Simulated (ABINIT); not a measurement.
The system is TaC.

```
CELL_PARAMETERS angstrom
0.00000 2.22300 2.22300
2.22300 0.00000 2.22300
2.22300 2.22300 0.00000
ATOMIC_POSITIONS crystal
Ta 0.00000 0.00000 0.00000
C 0.50000 0.50000 0.50000
```

Base run:

| Property | Result |
| --- | --- |
| Program | ABINIT 10.8.3 (patched build) |
| Functional | BP86 |
| Potentials or basis | JTH PAW PBE v2.0 |
| Cutoff | 544 eV |
| k mesh | 10 × 10 × 10 |
| Occupations | fermi-dirac, width 0.05 eV |
| Spin | no spin polarisation |

Its results: band gap on the k mesh none (metal or under the smearing width); pressure 7.9 GPa.

Task: After a change of settings the same cell gave: band gap on the k mesh none (metal or under the smearing width); pressure -3.2 GPa. Which change was it?
A. functional from BP86 to AM05
B. functional from BP86 to revPBE
C. functional from BP86 to WC; spin from no spin polarisation to spin-orbit coupling, no magnetisation
D. functional from BP86 to BLYP; spin from no spin polarisation to spin-orbit coupling, no magnetisation

Result: A.

Caveats: the PAW data sets were made with another functional, which shifts forces and pressure a little; spin-orbit coupling is left out, which moves the levels of the heavy elements.

Timing: 13 timed runs behind this (inputs of 2 atoms) took 6.2 s to 3.7 min of wall time each (median 94 s), on one thread of Arm Neoverse V1. Of these: PBE single point (2 runs), 6.2 to 8.3 s each; revPBE band structure, 42 s; PBE band structure, 1.9 min; WC band structure with spin-orbit coupling, 3.7 min. Each time covers all that its run computed. The hosts were shared with other jobs.
